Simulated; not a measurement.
**Calculated with an electronic-structure code: ScAs, settings compared**

Launch command:

```bash
dft run input.yaml --threads 1 --pin off --max-ram 2560MiB --backend cpu --events-out ev --progress --plain --runs-dir out
```

input.yaml:

```yaml
crystal:
  lattice:
    - [0.0, 2.712187, 2.712187]
    - [2.712187, 0.0, 2.712187]
    - [2.712187, 2.712187, 0.0]
  atoms:
    - { symbol: As, position: [0.5, 0.5, 0.5] }
    - { symbol: Sc, position: [0.0, 0.0, 0.0] }
  symmetry: { tolerance: 0.0003 }
kpoints:
  mp_grid: { grid: [6, 6, 6], shift: [0, 0, 0] }
magnetization:
  spin_polarized: false
scf:
  occupations: { method: fermi_dirac }
hamiltonian:
  pseudopotentials: { kind: paw }
  xc: pbe
basis:
  ecutwfc: 420
output:
  forces: true
  stress: true
  eigenvalues: true
relax:
  max_steps: 40
  cell: {}
```

Origin of the cell: a database entry, scaled a little.

The smearing width isn't typed, so it takes its default of 0.1 eV.

Output of this run (shortened):

```
Pseudopotentials: kind: paw
Pseudopotential: As, paw, valence charge 15, recommended cutoff 420 eV (normal), As.paw
Pseudopotential: Sc, paw, valence charge 11, recommended cutoff 420 eV (normal), Sc.paw
Functional definition: PBE
  exchange = pbe_x(kappa = kappa, mu = beta*pi^2/3)
  correlation = pbe_c(beta = beta)
Crystal: 2 atoms, lattice volume = 39.901 Å³
Basis set: ecut = 420 eV, 749 PW (Γ), exchange–correlation on 54×54×54 points (8 copies of the dense FFT grid, shifted against one another)
Bands: 17, of which v1, the nominal top of the filled ones, is band 13 counted from 1 (12 counted from 0)
Symmetry: 48 space group operations
Space group: Fm-3m (ITA 225), of the structure as read, at distance tolerance 1.0e-3 Å
k-points: 16 of 216
[… 4 lines left out …]
Initial density: superposition of atomic densities (neutral atoms: chi_scale 0, normalization atom), corrected by the library's trained network
Functional: x = pbe(κ = 0.804, μ = 0.219515), c = pbe(β = 0.066725)
SCF iter   1: F=—  HF=-6994.698175 eV  Δρ=6.77e-4  dr2=1.47e-4
SCF iter   2: F=—  HF=-6994.697694 eV  Δρ=3.32e-4  dr2=1.63e-5
SCF iter   3: F=—  HF=-6994.697705 eV  Δρ=1.67e-4  dr2=5.07e-6
SCF iter   4: F=—  HF=-6994.697714 eV  Δρ=2.47e-5  dr2=1.69e-7
SCF iter   5: F=-6994.697714 eV  HF=-6994.697714 eV  Δρ=2.93e-6  dr2=1.94e-9
SCF iter   6: F=-6994.697714 eV  HF=-6994.697714 eV  Δρ=2.44e-7  dr2=1.13e-11
relax step   1: F+E_penalty+E_count = -6994.697714 eV  Δ(F+E_penalty+E_count) = +0.000e0 eV  max|allowed force component| = 0.0 eV/Å  Δτ_max = 0.0000 Å  P = +2.986 GPa  Ω = 39.901 Å³  (6 SCF […]
relax step   2: F+E_penalty+E_count = -6994.705189 eV  Δ(F+E_penalty+E_count) = -7.475e-3 eV  max|allowed force component| = 0.0 eV/Å  Δτ_max = 0.0000 Å  P = -1.631 GPa  Ω = 42.066 Å³  energy […]
relax step   3: F+E_penalty+E_count = -6994.709593 eV  Δ(F+E_penalty+E_count) = -4.404e-3 eV  max|allowed force component| = 0.0 eV/Å  Δτ_max = 0.0000 Å  P = -0.081 GPa  Ω = 41.275 Å³  energy […]
relax step   4: F+E_penalty+E_count = -6994.709609 eV  Δ(F+E_penalty+E_count) = -1.600e-5 eV  max|allowed force component| = 0.0 eV/Å  Δτ_max = 0.0000 Å  P = +0.002 GPa  Ω = 41.235 Å³  energy […]
relax step   5: F+E_penalty+E_count = -6994.709803 eV  Δ(F+E_penalty+E_count) = -1.945e-4 eV  max|allowed force component| = 0.0 eV/Å  Δτ_max = 0.0000 Å  P = +0.003 GPa  Ω = 41.235 Å³  stress off target by 2.65e-3 GPa […]
SCF 5 converged in 6 iterations: F = -6994.709803 eV  dr2 = 2.65e-14
basis re-selected at this cell: Δ(F+E_penalty+E_count) = -1.945e-4 eV, ΔP = +0.000 GPa vs the last step (what re-selecting the basis moved, of the pressure what is left beyond the Pulay corre […]
SCF converged after 6 iterations
Free energy (F): -6994.709803 eV
Harris-Foulkes:  -6994.709803 eV  (|F-HF|=0.00e0)
Internal energy: -6994.697348 eV  (E = F + TS)
E sigma→0 (E₀):  -6994.703576 eV
Entropy (-TS):   -0.012455 eV (-6.228 meV/atom)
Fermi energy:    10.760687 eV
--- Per-component energies (eV) ---
  E_band       = -365.113711
  E_kinetic    = 366.358671
  E_local      = -2434.792599  (includes V_loc(G=0)·N_el)
  E_nonlocal   = -589.263767
  E_hartree    = 1193.557527
  E_xc         = -185.442918
  E_vxc        = -210.989324  (∫ρ·V_xc dr)
  E_paw        = -2790.346069  (= ΣΔE_a)
  E_vpaw       = 116.458230  (= ΣTr[D̂ρ^β])
  E_aug_tail   = 0.000018  (compensation charges beyond the density's cutoff)
  E_ewald      = -2554.768211
  E_smearing   = -0.012455  (= −TS)
  Σ components = -6994.709803   (vs F -6994.709803, Δ=0.00e0)
--- Forces (eV/Å), atoms counted from 1 ---
  atom   1  As     0.000000     0.000000    -0.000000
  atom   2  Sc    -0.000000     0.000000    -0.000000
  max |Σ_I F_I| component: 0.0 eV/Å
--- Stress (GPa, compression-positive) ---
        0.002647      -0.000000       0.000000
       -0.000000       0.002647      -0.000000
       -0.000000      -0.000000       0.002647
  P = ⅓ Tr σ = 0.0026 GPa (0.026 kbar)
--- Relaxed structure (4 steps of the walk, 4 accepted, 1 SCFs on fresh bases) ---
  F+E_penalty+E_count = -6994.709803 eV   max|allowed force component| = 0.0 eV/Å   (the final SCF, on the basis selected at the relaxed cell)
  cell:  # Å, volume = 41.2346 Å³
    - [0.0, 2.742063, 2.742063]
    - [2.742063, 0.0, 2.742063]
    - [2.742063, 2.742063, 0.0]
  atoms:
    - { symbol: As, position: [0.5, 0.5, 0.5] }
    - { symbol: Sc, position: [0.0, 0.0, 0.0] }
```

The same input was run again with these changes:

1. `hamiltonian.hubbard` default → { sites: [{ species: Sc, l: d, u_eff: 8.0 }], double_counting: amf }
2. `kpoints.mp_grid.shift` [0, 0, 0] → [0.5, 0.5, 0.5]; `basis.ecutrho_ratio` default → 6
3. `scf.lower_state_search` default → light; `relax.f_tol` default → 0.02; `relax.max_displacement` default → 0.5
4. `hamiltonian.xc` pbe → rpbe; `crystal.symmetry` { tolerance: 0.0003 } → { detect: false }

```csv
run,end,SCF iterations,volume (Å³/atom),max force component (eV/Å),moment (μB),ΔE(σ→0) (meV/atom)
base,converged,30,20.62,0.000,–,0
1,converged,34,20.85,0.000,–,–
2,converged,28,20.61,0.000,–,0.46
3,converged,30,20.62,0.000,–,0.00
4,converged,29,21.22,0.000,–,–
```

Energies are compared only where functional, datasets, charge and starting cell are the same.

Caveats of the base run: the k mesh is coarse if the cell is a metal; the relaxation held the start's symmetry, so the end may be a saddle point.

Run 2: the k mesh keeps only part of the crystal's symmetry.
Run 4: forces of this functional can be a tenth off on datasets made under PBE; the displaced walk ended near the symmetry of the start; the program displaced the start to leave a saddle point.

The base run took 2.7 s of wall time on 1 CPU thread(s) of a shared host, from the program's own first density.
